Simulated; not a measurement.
## ZnS with fluorine replacing S: field gradients at two levels of theory

Cell: a supercell of ZnS (space group P6_3mc) built from a structure deposited in the COD, with the ions relaxed around the defect (PBE).

Space group P3m1 (No. 156); a = 7.6240, c = 18.6900 Å, γ = 120.00°.

```
site  Wyckoff  site symmetry       x       y       z
 Zn1       3d            .m.  0.8341  0.6681  0.9996
 Zn3       1b            3m.  0.3333  0.6667  0.9981
 Zn5       3d            .m.  0.8325  0.6650  0.5019
 Zn7       1b            3m.  0.3333  0.6667  0.4982
 Zn9       1a            3m.  0.0000  0.0000  0.1638
Zn10       3d            .m.  0.0024  0.5012  0.1647
Zn13       3d            .m.  0.1673  0.8327  0.6673
Zn16       1c            3m.  0.6667  0.3333  0.6676
Zn17       3d            .m.  0.1723  0.8277  0.3344
Zn20       1c            3m.  0.6667  0.3333  0.3356
Zn21       1a            3m.  0.0000  0.0000  0.8324
Zn22       3d            .m.  0.9995  0.4998  0.8335
 S25       3d            .m.  0.8340  0.6680  0.1274
 S27       1b            3m.  0.3333  0.6667  0.1243
 S29       3d            .m.  0.8334  0.6669  0.6254
 S31       1b            3m.  0.3333  0.6667  0.6227
   F       1a            3m.  0.0000  0.0000  0.2922
 S34       3d            .m.  0.9969  0.4984  0.2902
 S37       3d            .m.  0.1671  0.8329  0.7919
 S40       1c            3m.  0.6667  0.3333  0.7921
 S41       3d            .m.  0.1641  0.8359  0.4565
 S44       1c            3m.  0.6667  0.3333  0.4586
 S45       1a            3m.  0.0000  0.0000  0.9584
 S46       3d            .m.  0.9989  0.4994  0.9592
```

One atom of each set is listed.

First run. Level of theory: DFT, PBE, plane waves and PAW, scalar-relativistic, 420 eV cutoff, Γ-centred 3×3×1 k-points, Fermi–Dirac smearing 0.01 eV, cell charge +1.

```tsv
site	V_zz (10²¹ V/m²)	η
Zn1	1.88	0.11
Zn3	1.39	0.00
Zn5	-1.67	0.61
Zn7	-1.16	0.00
Zn9	10.09	0.00
Zn13	-0.43	0.53
Zn17	9.81	0.18
Zn20	-1.76	0.00
S25	1.79	0.56
S27	-0.87	0.00
S31	1.84	0.00
F	-0.69	0.00
S34	2.76	0.52
S41	2.37	0.29
```

Second run. The same atoms and settings, except that the functional is r2SCAN and the cutoff is 500 eV.

Question: Given the first result, estimate the second.

Answer: 

| site | V_zz | η | change of V_zz |
| --- | --- | --- | --- |
| Zn1 | 1.95 | 0.11 | +0.07 |
| Zn3 | 1.45 | 0.00 | +0.06 |
| Zn5 | -1.72 | 0.60 | -0.05 |
| Zn7 | -1.24 | 0.00 | -0.08 |
| Zn9 | 10.30 | 0.00 | +0.21 |
| Zn13 | -0.45 | 0.49 | -0.02 |
| Zn17 | 9.99 | 0.18 | +0.18 |
| Zn20 | -1.82 | 0.00 | -0.06 |
| S25 | 1.80 | 0.51 | +0.01 |
| S27 | -0.82 | 0.00 | +0.05 |
| S31 | 1.76 | 0.00 | -0.08 |
| F | -0.70 | 0.00 | -0.01 |
| S34 | 2.82 | 0.50 | +0.06 |
| S41 | 2.32 | 0.30 | -0.05 |

The largest change of V_zz is on Zn9, from 10.09 to 10.30. In per cent, |V_zz| changes by +2 to +7 on Zn, -6 to +2 on S, +1 on F (all sites that start above 0.5). The table leaves out 10 of the 24 sites, with |V_zz| up to 1.53; their tensors move by 0.05 at most along any direction. The statements above cover all sites.

The defect repeats with the cell of 48 atoms, so it feels its images: sites between two images don't show the values beside a lone defect, and zeros or small values of η there can come from the images' arrangement. S and Zn carry a gradient in the pure host already, so the values there aren't the defect's effect alone. The relaxation keeps the site symmetry 3m of the start, so the impurity can move only along its axis; a start off the site could end lower. A uniform background compensates the cell's charge.
For the second run: With these PAW files V_zz is typically within 2 to 3 % of all-electron values, but misses above 10 % occur on Zn.

Time and hardware: of two timed runs behind this (inputs of 48 atoms), the shorter took 2.1 min of wall time and the longer 2.7 min, on 4 threads of Arm Neoverse V1. Launch command: `dft run input.yaml --threads 4 --pin off --max-ram 8192MiB --backend cpu --events-out ev --progress --plain --runs-dir out`. The machines were shared, and the program was a development build.
